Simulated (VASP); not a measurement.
Input of a VASP 6.6.1 run:

Contents of POSCAR:

```
CrI2
1.0
    1.9575000600     -3.7800001200      0.0000000000
    1.9575000600      3.7800001200      0.0000000000
    0.0000000000      0.0000000000     13.5530004300
Cr I
2 4
Direct
    0.3360000000      0.6640000000      0.8800000000
    0.6640000000      0.3360000000      0.3800000000
    0.4700000000      0.5300000000      0.7590000000
    0.5300000000      0.4700000000      0.2590000000
    0.7930000000      0.2070000000      0.5000000000
    0.2070000000      0.7930000000      0.0000000000
```

The input INCAR.step1:

```
SYSTEM = CrI2
PREC = Accurate ; ENCUT = 450
EDIFF = 1E-5 ; ISMEAR = 0
SIGMA = 0.05 ; LREAL = .FALSE.
LASPH = .TRUE. ; NELM = 150
ALGO = Normal ; ISIF = 2
LWAVE = .TRUE. ; ISPIN = 2
MAGMOM = 3 -3 0 0 0 0 ; LORBIT = 11
LMAXMIX = 4 ; GGA = PE
```

Contents of INCAR.step2:

```
SYSTEM = CrI2
PREC = Accurate ; ENCUT = 450
EDIFF = 1E-6 ; ISMEAR = 0
SIGMA = 0.05 ; LREAL = .FALSE.
LASPH = .TRUE. ; NELM = 150
ALGO = Normal ; ISIF = 2
LWAVE = .FALSE. ; LCHARG = .TRUE.
ISPIN = 2 ; MAGMOM = 3 -3 0 0 0 0
LORBIT = 11 ; LMAXMIX = 4
GGA = PE ; LHFCALC = .TRUE.
HFSCREEN = 0.2 ; PRECFOCK = Fast
LELF = .TRUE. ; LVHAR = .TRUE.
ISTART = 1
```

File KPOINTS:

```
regular mesh
0
G
  4 4 1
  0 0 0
```

Potentials or basis: VASP PAW PBE potentials, release 64 (Cr_pv, I).

The run is started by

```console
$ cat potpaw_PBE.64/Cr_pv/POTCAR potpaw_PBE.64/I/POTCAR > POTCAR
$ cp INCAR.step1 INCAR
$ mpirun -np 1 vasp_std > vasp.out
$ cp INCAR.step2 INCAR
$ mpirun -np 1 vasp_std > vasp.out
```

Task: Estimate the pressure.

Result: 43.7 GPa.

Task: Predict the band gap on the k mesh.

Result: None (metal or under the smearing width).

Task: Predict the site moments.

Result: Cr +3.52, -3.52; I -0.04, +0.04 μB.

Forces in eV/Å, atoms in the order of the input:
```
Cr    0.000  -1.008  -2.276
Cr    0.000   1.008  -2.276
I     0.000 -10.358 -16.741
I     0.000  10.358 -16.741
I     0.000 -11.315  19.017
I     0.000  11.315  19.017
```

Caveat: the k mesh is coarse (spacing up to 0.46 Å⁻¹), so the values aren't converged, least of all with exact exchange; the pressure on the cell as given is tens of GPa; the PAW data sets were made with another functional, which shifts forces and pressure a little; this functional lacks dispersion, which binds the layers, so the pressure and a relaxed spacing across them are unreliable. The run has no spin-orbit coupling, so splittings on I are missing.

Timing: the HSE06 single point behind this (6 atoms in its input) needed 24 min (wall time) on one MPI rank of Intel Xeon 6975P-C (Granite Rapids). The host was shared, so the time is rough.
